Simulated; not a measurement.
YSe:

```xyz
2
Lattice="0.0000 2.8515 2.8515 2.8515 0.0000 2.8515 2.8515 2.8515 0.0000" Properties=species:S:1:pos:R:3 pbc="T T T"
Y     2.8515    2.8515    2.8515
Se    0.0000    0.0000    0.0000
```

Base run:

- Program: an electronic-structure code
- Functional: LDA
- Potentials or basis: built-in PAW
- Cutoff: 420 eV (not typed: the program's choice for these potentials)
- k mesh: 8 × 8 × 8
- Occupations: fermi-dirac, width 0.05 eV
- Spin: no spin polarisation
- Hubbard terms: Y d U = 4 eV

Its results: band gap on the k mesh none (metal or under the smearing width); pressure 2.3 GPa.

Task: After a change of settings the same cell gave: band gap on the k mesh none (metal or under the smearing width); pressure 9.1 GPa. Which change was it?
A. hubbard terms from Y d U = 4 eV to none; hubbard projectors from ortho-atomic (the default) to none
B. hubbard terms from Y d U = 4 eV to Y d U = 1 eV
C. hubbard terms from Y d U = 4 eV to Y d U = 8 eV

Result: C.

Caveats: U without spin polarisation on a metal has little footing; the PAW data sets come from PBE, with cores solved anew for the run's functional, which leaves a small shift of forces and pressure.

Wall time of the runs with 2 atoms in the input: LDA band structure, 2.8 s; LDA+U band structure (7 runs), 2.8 to 3.8 s each. They ran on 2 threads of Arm Neoverse V1. The times give a sense of scale, and aren't a controlled comparison. The hosts were shared with other jobs. The program was a development build.
